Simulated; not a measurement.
## LiHg: competing structures

The calculation used an electronic-structure code, DFT PBE, scalar-relativistic, plane waves, PAW. Settings: cutoff 420 eV, Γ-centred meshes no coarser than 0.19 Å⁻¹ for metals and 0.3 Å⁻¹ for insulators (2π included), Gaussian smearing.

These are static lattice energies at zero pressure. The comparison covers the computed candidates alone. For metals, differences of a few meV/atom aren't resolved. Spin–orbit coupling is left out. No run is spin-polarised.

```csv
#,started from,space group,atoms,V (Å³/atom),ΔE (meV/atom),gap on mesh (eV)
1,database cell,Pm-3m (No. 221),2,18.6,0,0.00
2,"GeS type, changed",Pmmn (No. 59),4,19.7,87,0.00
3,"sites of a reported TiP cell, changed",P6_3/mmc (No. 194),8,20.7,122,0.00
4,"wurtzite type, changed",P6_3/mmc (No. 194),4,26.1,307,0.00
```

The lowest structure: Space group Pm-3m (No. 221), cubic, a = 3.339 Å. Li has 8 Hg at 2.89 Å and 6 Li at 3.34 Å; around Hg lie 8 Li at 2.89 Å and 6 Hg at 3.34 Å. Its energy against the elements is -0.38 eV/atom. The zero of energy is the lowest elemental structures computed at the same level; no fitted shifts are applied.

```xyz
2
Lattice="3.3390 0.0000 0.0000 0.0000 3.3390 0.0000 0.0000 0.0000 3.3390" Properties=species:S:1:pos:R:3 pbc="T T T"
Li    1.6695    1.6695    1.6695
Hg    0.0000    0.0000    0.0000
```

The second: Space group Pmmn (No. 59), orthorhombic, a = 3.285 Å, b = 4.032 Å, c = 5.963 Å. Around Li lie 5 Hg at 2.83–2.84 Å, 1 Hg at 3.12 Å and 6 Li at 3.12–3.29 Å; Hg is coordinated by 5 Li at 2.83–2.84 Å, 1 Li at 3.12 Å and 6 Hg at 3.28–3.29 Å.

Time and hardware: 11 of the runs behind this took 3.3 s to 7.9 min of wall time each (median 19 s), on 1 to 2 threads of Arm Neoverse V2 or Intel Xeon 6975P-C (Granite Rapids), where recorded. Some hosts were shared, so the times are rough. The program was a development build.
